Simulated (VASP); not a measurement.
Here is a VASP 6.6.1 calculation.

INCAR

```
SYSTEM = GaAs
ALGO = Normal
DIPOL = 0.5 0.5 0.500
EDIFF = 1E-6
ENCUT = 520
GGA = PS
ICORELEVEL = 1
IDIPOL = 3
ISIF = 2
ISMEAR = 0
LASPH = .TRUE.
LCHARG = .FALSE.
LDIPOL = .TRUE.
LREAL = .FALSE.
LVACPOTAV = .TRUE.
LVHAR = .TRUE.
LWAVE = .FALSE.
NBANDS = 86
NELM = 80
PREC = Accurate
SIGMA = 0.03
```

Contents of KPOINTS:

```
k-points
0
G
  7 4 1
  0 0 0
```

File POSCAR:

```
GaAs                                    
1.0
    3.9903182100      0.0000000000      0.0000000000
    0.0000000000      6.5784330000      0.0000000000
    0.0000000000      0.0000000000     26.5190583600
  Ga              As            
     8     8
Direct
     0.9999994300000026    0.9495297652248512    0.3028085862167878
     0.5000004099999984    0.5240161364931841    0.3230014895884445
     0.4999993799999984    0.0061325856539962    0.4140469014279552
     0.0000003600000014    0.5080628545148039    0.4557295754032229
     0.9999993200000006    0.0080628545148042    0.5442704245967771
     0.5000003099999972    0.5061325856539961    0.5859530985720448
     0.4999992700000035    0.0240161364931841    0.6769985104115555
     0.0000002499999994    0.4495297652248514    0.6971914137832124
     0.9999994300000026    0.6112977059887345    0.2729694554708058
     0.5000004099999984    0.1395278359649632    0.3260258202028793
     0.4999993799999984    0.6316412005660506    0.4121662116820143
     0.0000003600000014    0.1337919155934356    0.4571389143072213
     0.9999993200000006    0.6337919155934361    0.5428610856927787
     0.5000003099999972    0.1316412005660505    0.5878337883179861
     0.4999992700000035    0.6395278359649630    0.6739741797971207
     0.0000002499999994    0.1112977059887341    0.7270305445291941
```

Potentials or basis: VASP PAW PBE potentials, release 64 (Ga_d, As).

Command:

```bash
$ cat potpaw_PBE.64/Ga_d/POTCAR potpaw_PBE.64/As/POTCAR > POTCAR
$ mpirun -np 4 vasp_std > vasp.out
```

(1) What does it give for the band gap on the k mesh?

(2) What does it give for the ionisation potential of the upper face?

(3) Estimate the largest force.

Results:

(1) 0.83 eV, direct.

(2) 4.87 eV.

(3) 0.015 eV/Å.

Caveat: the PAW data sets were made with another functional, which shifts forces and pressure a little.

Cost: the PBEsol single point behind this (16 atoms in its input) took 12 min on 4 MPI ranks of Intel Xeon Platinum 8375C (Ice Lake). The host was shared with other jobs, which can slow a run.
